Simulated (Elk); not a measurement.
## In: Fourier components of the all-electron density

```
In
1.0
    -1.62974    1.62974    2.49290
     1.62974   -1.62974    2.49290
     1.62974    1.62974   -2.49290
In
1
Direct
  0.00000 0.00000 0.00000
```

Structure from Materials Project entry mp-1055994 (possibly hypothetical), not relaxed further.

Spin–orbit coupling is left out, though it moves levels of the heavy atoms by tenths of an eV or more.

The calculation used Elk 11.2.3 with local patches, DFT, PBE, all-electron APW+lo, Dirac cores, scalar-relativistic bands.

Settings: a Γ-centred 12×12×12 k mesh, Fermi–Dirac smearing of 0.0272 eV, R·Kmax = 8 on the mean sphere radius, lmax = 10, no spin polarisation; no run of a second program bears this one out, and levels, gaps and moments can depend on Elk's basis and start.

|F| is in electrons for the cell listed above (1 atom), for atoms at rest (no thermal factor, no anomalous dispersion); h k l refer to that cell's reciprocal vectors, one member of each set of equal d and |F|.

| h k l | count | d (Å) | sin θ/λ (1/Å) | F modulus (e) |
| --- | --- | --- | --- | --- |
| 1 0 0 | 8 | 2.7282 | 0.183 | 40.56 |
| 1 1 -1 | 2 | 2.4929 | 0.201 | 39.53 |
| 1 -1 0 | 4 | 2.3048 | 0.217 | 38.55 |
| 1 1 -2 | 8 | 1.6923 | 0.295 | 34.26 |
| 1 -1 1 | 4 | 1.6297 | 0.307 | 33.68 |
| 2 1 -2 | 8 | 1.4806 | 0.338 | 32.12 |
| 1 0 -2 | 16 | 1.3991 | 0.357 | 31.18 |
| 0 2 -2 | 8 | 1.3641 | 0.367 | 30.76 |
| 2 2 -2 | 2 | 1.2464 | 0.401 | 29.21 |
| 2 -2 0 | 4 | 1.1524 | 0.434 | 27.86 |
| 1 3 -2 | 8 | 1.0964 | 0.456 | 27.00 |
| 0 3 -2 | 16 | 1.0959 | 0.456 | 26.99 |
| 1 -2 -1 | 8 | 1.0616 | 0.471 | 26.45 |
| 1 1 1 | 8 | 1.0460 | 0.478 | 26.20 |
| 2 -2 1 | 8 | 1.0307 | 0.485 | 25.96 |
| 1 3 -1 | 8 | 0.9901 | 0.505 | 25.29 |
| 3 2 -3 | 8 | 0.9535 | 0.524 | 24.67 |
| 2 0 1 | 16 | 0.9525 | 0.525 | 24.65 |
| 0 3 0 | 8 | 0.9094 | 0.550 | 23.91 |
| 0 1 2 | 16 | 0.8895 | 0.562 | ? |
| 0 4 -2 | 8 | 0.8462 | 0.591 | ? |
| 3 3 -3 | 2 | 0.8310 | 0.602 | ? |
| 2 3 -4 | 16 | 0.8230 | 0.608 | 22.39 |
| 2 -2 -2 | 4 | 0.8149 | 0.614 | 22.24 |
| 0 4 -3 | 16 | 0.7943 | 0.629 | 21.88 |
| 1 -4 2 | 16 | 0.7941 | 0.630 | 21.87 |
| 2 4 -3 | 8 | 0.7817 | 0.640 | 21.65 |
| 2 -3 2 | 16 | 0.7808 | 0.640 | 21.63 |
| 1 -3 -1 | 8 | 0.7745 | 0.646 | 21.52 |
| 0 0 3 | 4 | 0.7683 | 0.651 | 21.40 |

Fill in the row 0 4 -2.

|F| = 22.80 e.

Fill in the row 3 3 -3.

|F| = 22.53 e.

Fill in the row 0 1 2.

|F| = 23.57 e.

What is F(000)?

The number of electrons in the cell, 49.

Run time: the Elk run behind this took 39 s on one thread (processor not recorded). The command was `OMP_NUM_THREADS=1 elk`.
